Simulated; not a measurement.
# Ga$_{3}$Ni$_{2}$: computed properties

Level of theory: DFT PBE, scalar-relativistic, plane waves, PAW.

Settings: cutoff 420 eV, Γ-centred mesh 12×12×8 on the computed 5-atom cell, Gaussian smearing of 0.10 eV; no spin polarisation.

The structure is relaxed at this level of theory with its symmetry kept. Whether it is the stable form of this composition wasn't checked.

Symmetry: P-3m1, No. 164, trigonal system. The conventional cell has a = 4.077 Å, b = 4.077 Å, c = 4.917 Å, α = 90.00°, β = 90.00°, γ = 120.00°. Around Ga (site symmetry -3m) lie 6 Ni at 2.45 Å. Ga (site symmetry 3m) is surrounded by 5 Ni at 2.45 to 2.59 Å and 3 Ga at 2.73 Å. Around Ni (site symmetry 3m) lie 8 Ga at 2.45 to 2.59 Å and 3 Ni at 2.73 Å.

| Property | Result |
| --- | --- |
| Volume per atom | 95.5 bohr³ |
| Formation energy from the elements' standard states (uncorrected) | -0.405 eV/atom |
| Kohn–Sham band gap | none (metal) |
| Density of states at the Fermi level | 1.49 states/eV per cell |
| Löwdin character within 0.5 eV of the Fermi level | Ni 3d 47 %, Ga 4p 39 %, Ga 4s 8 % |
| Bulk modulus | 122 GPa |
| Its pressure derivative | 5.0 |
| Bader charges (e) | Ga (1 in the cell) 0.32, Ga (2 in the cell) 0.27, Ni (2 in the cell) -0.43 |

A ferromagnetic start lost its moments in a first run, so spin was left out; other magnetic orders weren't tried.

Timing: 11 of the runs behind this took 17 s to 2 min of wall time each (median 77 s), on 1 to 2 threads of Arm Neoverse V2 or Intel Xeon Platinum 8375C (Ice Lake), where recorded. Of these: PBE cell relaxation, 57 s on 2 threads; PBE fixed-volume relaxation (7 runs), 70 to 89 s each on one thread; PBE single point, 2 min on one thread. This isn't a like-for-like benchmark. Some hosts were shared, and the program was a development build.
